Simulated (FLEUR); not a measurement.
Input of a FLEUR MaX-R8.1 (later development tree) run:

Contents of inp.xml:

```xml
<?xml version="1.0" encoding="UTF-8" standalone="no"?>
<fleurInput fleurInputVersion="0.39">
   <comment>
      DyN                                                                                                 
   </comment>
   <calculationSetup>
      <cutoffs Kmax="4.39" Gmax="13.6" GmaxXC="13.6" numbands="0"/>
      <scfLoop itmax="60" minDistance="0.00001" maxIterBroyd="15" imix="Anderson" alpha="0.05" precondParam="0.0" spinf="2.0" sdNocoIR="T"/>
      <coreElectrons ctail="T" frcor="F" kcrel="0" coretail_lmax="0"/>
      <xcFunctional name="pbe" relativisticCorrections="F"/>
      <magnetism jspins="2"/>
      <soc l_soc="F" theta="0.0" phi="0.0" spav="F"/>
      <expertModes spex="0" secvar="F"/>
      <geometryOptimization l_f="T" forcealpha="1.0" forcemix="BFGS" epsdisp="0.0005" epsforce="0.0002"/>
      <ldaU l_linMix="F" mixParam="0.05" spinf="1.0"/>
   </calculationSetup>
   <cell>
      <bzIntegration valenceElectrons="25.0" mode="hist" fermiSmearingEnergy="0.00183747">
         <kPointListSelection listName="default-1"/>
         <!-- k-points included here -->
         <xi:include xmlns:xi="http://www.w3.org/2001/XInclude" href="kpts.xml"> </xi:include>
      </bzIntegration>
      <!-- symmetry operations included here -->
      <xi:include xmlns:xi="http://www.w3.org/2001/XInclude" href="sym.xml"> </xi:include>
      <bulkLattice scale="1.0">
         <bravaisMatrix>
            <row-1>    0.0000000000000000     4.6345533205815004     4.6345533205815004</row-1>
            <row-2>    4.6345533205815004     0.0000000000000000     4.6345533205815004</row-2>
            <row-3>    4.6345533205815004     4.6345533205815004     0.0000000000000000</row-3>
         </bravaisMatrix>
      </bulkLattice>
   </cell>
   <atomSpecies>
      <species name="Dysprosium6.500" element="Dy" atomicNumber="66">
         <mtSphere radius="2.52" gridPoints="859" logIncrement="0.015"/>
         <atomicCutoffs lmax="10" lnonsphr="10"/>
         <electronConfig flipSpins="F">
            <coreConfig>(1s1/2) (2s1/2) (2p1/2) (2p3/2) (3s1/2) (3p1/2) (3p3/2) (4s1/2) (3d3/2) (3d5/2) (4p1/2) (4p3/2) (4d3/2) (4d5/2)</coreConfig>
            <valenceConfig>(5s1/2) (5p1/2) (5p3/2) (6s1/2) (4f5/2) (4f7/2)</valenceConfig>
            <stateOccupation state="(4f5/2)" spinUp="3.0" spinDown="1.2857142857143"/>
            <stateOccupation state="(4f7/2)" spinUp="4.0" spinDown="1.7142857142857"/>
         </electronConfig>
         <energyParameters s="6" p="5" d="5" f="4"/>
         <lo type="SCLO" l="0" n="5" eDeriv="0"/>
         <lo type="HELO" l="1" n="6" eDeriv="0"/>
         <lo type="HELO" l="1" n="6" eDeriv="1"/>
         <lo type="SCLO" l="2" n="5" eDeriv="2"/>
         <lo type="SCLO" l="3" n="4" eDeriv="2"/>
      </species>
      <species name="Nitrogen (N)" element="N" atomicNumber="7">
         <mtSphere radius="1.64" gridPoints="559" logIncrement="0.019"/>
         <atomicCutoffs lmax="8" lnonsphr="8"/>
         <electronConfig flipSpins="F">
            <coreConfig>(1s1/2)</coreConfig>
            <valenceConfig>(2s1/2) (2p1/2) (2p3/2)</valenceConfig>
            <stateOccupation state="(2p1/2)" spinUp="0.500000" spinDown="0.500000"/>
            <stateOccupation state="(2p3/2)" spinUp="1.000000" spinDown="1.000000"/>
         </electronConfig>
         <energyParameters s="2" p="2" d="3" f="4"/>
         <lo type="SCLO" l="0" n="2" eDeriv="2"/>
         <lo type="SCLO" l="1" n="2" eDeriv="2"/>
         <lo type="SCLO" l="2" n="3" eDeriv="2"/>
      </species>
   </atomSpecies>
   <atomGroups>
      <atomGroup species="Dysprosium6.500">
         <relPos label="                   1">.0000000000 .0000000000 .0000000000</relPos>
         <force calculate="T" relaxXYZ="TTT"/>
      </atomGroup>
      <atomGroup species="Nitrogen (N)">
         <relPos label="                   2">1.000/2.000 1.000/2.000 1.000/2.000</relPos>
         <force calculate="T" relaxXYZ="TTT"/>
      </atomGroup>
   </atomGroups>
   <output dos="F" band="F" slice="F">
      <checks vchk="F" cdinf="F"/>
      <bandDOS minEnergy="-.5*Htr" maxEnergy="0.5*Htr" sigma="0.015" storeEVData="T"/>
      <vacuumDOS vacdos="F" integ="F" star="F" nstars="0" locx1="0.0" locy1="0.0" locx2="0.0" locy2="0.0" nstm="0" tworkf="0.0"/>
      <unfoldingBand unfoldBand="F" supercellX="1" supercellY="1" supercellZ="1"/>
      <plotting iplot="0" polar="F">
         <plot TwoD="T" vec1="  1.0  0.0  0.0" vec2="  0.0  1.0  0.0" vec3="  0.0  0.0  1.0" zero="  0.0  0.0  0.0" file="plot"/>
      </plotting>
      <chargeDensitySlicing numkpt="0" minEigenval="0.0" maxEigenval="0.0" nnne="0" pallst="F"/>
      <specialOutput eonly="F"/>
      <moessbauerParams electricFieldGradient="T" isomerShift="T" coreHyperfine="T" valenceHyperfine="T"/>
      <magneticCircularDichroism mcd="F" energyLo="-10.0" energyUp="0.0"/>
   </output>
  <!-- We include the file relax.xml here to enable relaxations (see documentation) -->
  <xi:include xmlns:xi="http://www.w3.org/2001/XInclude" href="relax.xml"> <xi:fallback/> </xi:include>
</fleurInput>
```

The input crystal.txt:

```
DyN
&input cartesian=F /
0.0000000000  2.4525000000  2.4525000000
2.4525000000  0.0000000000  2.4525000000
2.4525000000  2.4525000000  0.0000000000
1.8897261246
1.0 1.0 1.0

2
66 0.0000000000  0.0000000000  0.0000000000 : 6.500
7 0.5000000000  0.5000000000  0.5000000000

&kpt div1=9 div2=9 div3=9 gamma=T /
```

Potentials or basis: all-electron, FLAPW.

Command:

```console
$ inpgen -f crystal.txt -profile fastHighL
$ # inp.xml edited to the form shown
$ fleur_MPI -warn_only
```

What does it give for the band gap on the k mesh?

None (metal or under the smearing width).

Predict the net moment.

5.02 μB per cell.

What does it give for the site moments?

Dy +4.93; N +0.07 μB.

Core levels (eV from the Fermi level):
| atom | levels |
| --- | --- |
| 1 Dy | 1s1/2 -53602.1, 2s1/2 -8920.9, 2p1/2 -8483.3, 2p3/2 -7683.1, 3s1/2 -1987.1, 3p1/2 -1796.3, 3p3/2 -1630.3, 4s1/2 -395.0, 3d3/2 -1302.6, 3d5/2 -1266.4, 4p1/2 -319.7, 4p3/2 -282.4, 4d3/2 -158.6, 4d5/2 -151.8 |
| 2 N | 1s1/2 -375.6 |

Caveat: the magnetic or orbital state may not be the lowest; spin-orbit coupling is left out, which moves the levels of the heavy elements; without U or exact exchange the f levels are misplaced, which can close gaps and shift moments and volumes. The state reached can hang on the start; a lower one may exist.

The PBE single point behind this (2 atoms in its input) needed 4.7 min of wall time on one thread of Intel Xeon Platinum 8488C (Sapphire Rapids). The command was `inpgen -f crystal.txt -profile fastHighL; fleur_MPI -warn_only`. The host was shared with other jobs.
